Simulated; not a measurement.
## AgPd: enthalpy against pressure

AgPd, R-3m, a = 2.825 Å, c = 13.852 Å. The structure is a Materials Project entry; whether it is the stable form wasn't checked. The program: r2SCAN, PAW, 500 eV, Γ-centred 18×18×18 mesh on 2 atoms, Gaussian smearing 0.10 eV; no spin polarisation. Cell and atoms are relaxed at each pressure, and no other structure is tried, so the rows at high pressure may lie past a change of phase. y is the enthalpy over the state at zero pressure; there V0 = 15.954 Å³/atom. The pressures are the targets, met within 0.02 GPa.

```tsv
P (GPa)	y (eV/atom)
-3.0	-0.3021
0.0	0.0000
3.0	0.2957
8.0	0.7765
15.0	1.4284
30.0	?
60.0	5.2388
```

Q: Fit y = c1 P + c2 P² + c3 P³ to the other rows, say what c1 and c2 mean, and predict the missing value.

A: Least squares on the rows shown. y = 0.099549 P − 0.00031747 P² + 1.8925×10⁻⁶ P³. Since dH/dP = V, c1 is V0: 0.099549 eV/GPa × 160.2 = 15.948 Å³ against 15.954; c2 = −V0/(2B0) gives B0 = 157 GPa, where a Birch–Murnaghan fit to the volumes of the same runs (not shown) gives 142 GPa: a cubic over this range folds the higher terms into c2. Above P = −c2/(3 c3) = 56 GPa the cubic's slope, the volume, would rise with pressure, so the form fails there. At P = 30.0 the fit asked for gives 2.7518 eV/atom. The run gave 2.7606 eV/atom, so the fit is 0.0088 eV/atom too low, 0.16 % of the span of the series, against an rms of 0.0004 eV/atom on the fitted rows. With a term in P⁴ added, a fit to the same known rows predicts 2.7655 eV/atom, a smaller miss on the other side.

Timing: 7 of the runs behind this (inputs of 2 atoms) took 68 to 91 s of wall time each (median 81 s), on one thread (processor not recorded). Among them: r2SCAN cell relaxation, 82 s. The program was a development build.
